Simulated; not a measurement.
The system is TiRh.

```
Rh Ti
1.0
     3.11520    0.00000    0.00000
     0.00000    3.11520    0.00000
     0.00000    0.00000    3.11520
Rh Ti
1 1
Direct
  0.00000 0.00000 0.00000
  0.50000 0.50000 0.50000
```

The cell comes from a database or a generator and needn't be the stable form of this composition.

Base run:

```yaml
Program: an electronic-structure code
Functional: PBE
Potentials_or_basis: all-electron LAPW, scalar-relativistic
Cutoff: 263 eV (chosen from the basis error)
Basis_error_allowed: 0.001 eV/atom
k_mesh: 9 × 9 × 9
Occupations: gaussian, width 0.05 eV
Spin: no spin polarisation
```

Its results: band gap on the k mesh none (metal or under the smearing width); pressure -0.9 GPa.

The run is repeated on the same cell with these changes: functional from PBE to LDA; occupations from gaussian, width 0.05 eV to gaussian, width 0.02 eV. What comes out?

Band gap on the k mesh none (metal or under the smearing width); pressure -13.1 GPa.

Wall-clock times with 2 atoms in the input: LDA single point, 9 s; PBE single point, 9.1 s. They ran on one thread of Arm Neoverse V2. This isn't a like-for-like benchmark. The hosts were shared, and the program was a development build.
